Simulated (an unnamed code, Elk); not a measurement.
## YSb: Fourier components of the all-electron density

```xyz
2
Lattice="0.0000 3.1058 3.1058 3.1058 0.0000 3.1058 3.1058 3.1058 0.0000" Properties=species:S:1:pos:R:3 pbc="T T T"
Y     3.1058    3.1058    3.1058
Sb    0.0000    0.0000    0.0000
```

Atom numbers follow the list: Y1, Sb2.

The conventional cell has a = 6.212 Å, b = 6.212 Å, c = 6.212 Å, α = 90.00°, β = 90.00°, γ = 90.00°. Around Y (atom 1) lie 6 Sb at 3.11 Å. Sb (atom 2) is surrounded by 6 Y at 3.11 Å.

Structure from Materials Project entry mp-215 (possibly hypothetical), not relaxed further.

No spin–orbit coupling, which matters for the heavy atoms here.

Theory: Elk 11.2.3 with local patches, DFT, PBE, all-electron APW+lo, Dirac cores, scalar-relativistic bands.

Settings: a Γ-centred 9×9×9 k mesh, Fermi–Dirac smearing of 0.0544 eV, R·Kmax = 8 on the mean sphere radius, lmax = 10, no spin polarisation; the unnamed code's LAPW agrees with Elk's plain run of this crystal in finding no gap (where the two part, Elk's levels and gaps are left out).

|F| is in electrons for the cell listed above (2 atoms), for atoms at rest (no thermal factor, no anomalous dispersion); h k l refer to that cell's reciprocal vectors, one member of each set of equal d and |F|.

```json
{"h k l": "0 1 0", "count": "8", "d (Å)": "3.5863", "sin θ/λ (1/Å)": "0.139", "F modulus (e)": "11.49"}
{"h k l": "0 1 1", "count": "6", "d (Å)": "3.1058", "sin θ/λ (1/Å)": "0.161", "F modulus (e)": "75.80"}
{"h k l": "2 1 1", "count": "12", "d (Å)": "2.1961", "sin θ/λ (1/Å)": "0.228", "F modulus (e)": "68.65"}
{"h k l": "0 1 2", "count": "24", "d (Å)": "1.8729", "sin θ/λ (1/Å)": "0.267", "F modulus (e)": "9.24"}
{"h k l": "2 0 0", "count": "8", "d (Å)": "1.7931", "sin θ/λ (1/Å)": "0.279", "F modulus (e)": "63.73"}
{"h k l": "0 2 2", "count": "6", "d (Å)": "1.5529", "sin θ/λ (1/Å)": "0.322", "F modulus (e)": "60.16"}
{"h k l": "1 -2 0", "count": "24", "d (Å)": "1.4250", "sin θ/λ (1/Å)": "0.351", "F modulus (e)": "8.31"}
{"h k l": "1 2 3", "count": "24", "d (Å)": "1.3890", "sin θ/λ (1/Å)": "0.360", "F modulus (e)": "56.91"}
{"h k l": "2 3 3", "count": "24", "d (Å)": "1.2679", "sin θ/λ (1/Å)": "0.394", "F modulus (e)": "?"}
{"h k l": "3 1 3", "count": "24", "d (Å)": "1.1954", "sin θ/λ (1/Å)": "0.418", "F modulus (e)": "7.41"}
{"h k l": "0 3 0", "count": "8", "d (Å)": "1.1954", "sin θ/λ (1/Å)": "0.418", "F modulus (e)": "7.47"}
{"h k l": "2 2 4", "count": "12", "d (Å)": "1.0981", "sin θ/λ (1/Å)": "0.455", "F modulus (e)": "49.97"}
{"h k l": "2 -2 -1", "count": "48", "d (Å)": "1.0499", "sin θ/λ (1/Å)": "0.476", "F modulus (e)": "6.71"}
{"h k l": "3 -1 0", "count": "24", "d (Å)": "1.0353", "sin θ/λ (1/Å)": "0.483", "F modulus (e)": "48.21"}
{"h k l": "3 3 0", "count": "6", "d (Å)": "1.0353", "sin θ/λ (1/Å)": "0.483", "F modulus (e)": "48.27"}
{"h k l": "3 4 1", "count": "24", "d (Å)": "0.9821", "sin θ/λ (1/Å)": "0.509", "F modulus (e)": "46.68"}
{"h k l": "4 3 4", "count": "24", "d (Å)": "0.9473", "sin θ/λ (1/Å)": "0.528", "F modulus (e)": "6.13"}
{"h k l": "0 2 4", "count": "24", "d (Å)": "0.9364", "sin θ/λ (1/Å)": "0.534", "F modulus (e)": "45.26"}
{"h k l": "4 0 0", "count": "8", "d (Å)": "0.8966", "sin θ/λ (1/Å)": "0.558", "F modulus (e)": "?"}
{"h k l": "5 2 2", "count": "24", "d (Å)": "0.8698", "sin θ/λ (1/Å)": "0.575", "F modulus (e)": "5.69"}
{"h k l": "3 0 4", "count": "24", "d (Å)": "0.8698", "sin θ/λ (1/Å)": "0.575", "F modulus (e)": "5.66"}
{"h k l": "3 1 -2", "count": "24", "d (Å)": "0.8614", "sin θ/λ (1/Å)": "0.580", "F modulus (e)": "42.81"}
{"h k l": "2 -3 1", "count": "48", "d (Å)": "0.8301", "sin θ/λ (1/Å)": "0.602", "F modulus (e)": "41.74"}
{"h k l": "4 5 4", "count": "24", "d (Å)": "0.8087", "sin θ/λ (1/Å)": "0.618", "F modulus (e)": "5.38"}
{"h k l": "2 4 -1", "count": "48", "d (Å)": "0.8087", "sin θ/λ (1/Å)": "0.618", "F modulus (e)": "5.36"}
{"h k l": "0 4 4", "count": "6", "d (Å)": "0.7764", "sin θ/λ (1/Å)": "0.644", "F modulus (e)": "?"}
{"h k l": "5 5 3", "count": "24", "d (Å)": "0.7589", "sin θ/λ (1/Å)": "0.659", "F modulus (e)": "5.17"}
{"h k l": "0 1 5", "count": "24", "d (Å)": "0.7533", "sin θ/λ (1/Å)": "0.664", "F modulus (e)": "38.97"}
{"h k l": "4 3 -1", "count": "24", "d (Å)": "0.7533", "sin θ/λ (1/Å)": "0.664", "F modulus (e)": "38.99"}
{"h k l": "3 3 -2", "count": "24", "d (Å)": "0.7320", "sin θ/λ (1/Å)": "0.683", "F modulus (e)": "38.19"}
```

(1) Fill in the row 0 4 4.

(2) Fill in the row 4 0 0.

(3) Fill in the row 2 3 3.

(4) What is F(000)?

## Answers

(1) |F| = 39.85 e.

(2) |F| = 43.96 e.

(3) |F| = 54.22 e.

(4) The number of electrons in the cell, 90.

Wall times with 2 atoms in the input: unnamed code, 23 s, on one thread (processor not recorded). Time covers all that its run computed. The unnamed code was a development build.
